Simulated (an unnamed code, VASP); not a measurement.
One calculation of BaO, two programs

The input INCAR:

```
SYSTEM = BaO
PREC = Accurate
ENCUT = 520
EDIFF = 1E-8
ISMEAR = 0
SIGMA = 0.01
LREAL = .False.
LASPH = .True.
NELM = 100
ALGO = Normal
ISIF = 2
LWAVE = .False.
LCHARG = .False.
GGA = PS
LEFG = .True.
NBANDS = 24
```

The input KPOINTS:

```
regular mesh
0
Gamma
  9 9 4
  0 0 0
```

The input POSCAR:

```
BaO
1.0
    3.7464495585      0.0000000000      0.0000000000
   -1.8732247792      3.2445204916      0.0000000000
    0.0000000000      0.0000000000      6.5381599072
Ba O
2 2
Direct
    0.3333333333      0.6666666667      0.2500000000
    0.6666666667      0.3333333333      0.7500000000
    0.0000000000      0.0000000000      0.5000000000
    0.0000000000      0.0000000000      0.0000000000
```

Input for the unnamed code:

```yaml
crystal:
  lattice:
    - [3.7464495585, 0.0, 0.0]
    - [-1.8732247792, 3.2445204916, 0.0]
    - [0.0, 0.0, 6.5381599072]
  atoms:
    - { symbol: Ba, position: [0.3333333333, 0.6666666667, 0.25] }
    - { symbol: Ba, position: [0.6666666667, 0.3333333333, 0.75] }
    - { symbol: O, position: [0.0, 0.0, 0.5] }
    - { symbol: O, position: [0.0, 0.0, 0.0] }
basis:
  ecutwfc: 420
kpoints:
  mp_grid: { grid: [9, 9, 4] }
hamiltonian:
  xc: pbesol
scf:
  occupations: { method: fixed }
output:
  forces: true
  stress: true
  eigenvalues: true
  efg: {}
checkpoint:
  read: start.run
  write: ck
  compress: false
  write_wavefunctions: false
  write_every: 100000
```

Alike in both runs: task electric field gradients; functional PBEsol; k mesh 9 × 9 × 4; no spin polarisation.

```csv
,VASP,unnamed code
version,VASP 6.6.1,unnamed code
potentials or method,"VASP PAW PBE potentials, release 64 (Ba_sv, O)","scalar-relativistic, plane waves, PAW"
plane-wave cutoff (eV),520,420
occupations,"gaussian, width 0.01 eV",fixed
valence electrons in the cell,32,32
```

VASP gave:

- gap on the k mesh at the Fermi level (eV): 2.35
- least direct gap on the mesh (eV): 2.39
- pressure (GPa): 2.1
- largest component of the traceless stress (GPa): 0.07
- Vzz of the field gradient on the site that differs most (V/Å²): -134.5

Question: Estimate the unnamed code's values.

Answer: gap on the k mesh at the Fermi level (eV): 2.48; least direct gap on the mesh (eV): 2.51; pressure (GPa): 0.0; largest component of the traceless stress (GPa): 0.00; Vzz of the field gradient on the site that differs most (V/Å²): -131.0.

The unnamed code warned: «gradients_without_spin_orbit».

Caveats: the PAW data sets were made with another functional, which shifts forces and pressure a little (VASP); spin-orbit coupling is left out, which moves the levels of the heavy elements; an odd mesh through Γ misses points on the zone boundary, where band edges often lie.

Time and hardware:

|  | unnamed code | VASP |
| --- | --- | --- |
| wall time | 2.3 s | not given |
| run on | 2 threads | 1 core |
| processor | not recorded | Intel Xeon 6975P-C (Granite Rapids) |
| launch command | `dft run input.yaml --threads 2 --pin off --max-ram 5120MiB --backend cpu --events-out ev --progress --plain --runs-dir out` | `mpirun -np 1 vasp_std > vasp.out` |

Each time is that of a single run on a host shared with other jobs, which can slow it. A time includes anything else that the run computed. The unnamed code was a development build. These times show the scale of the cost.
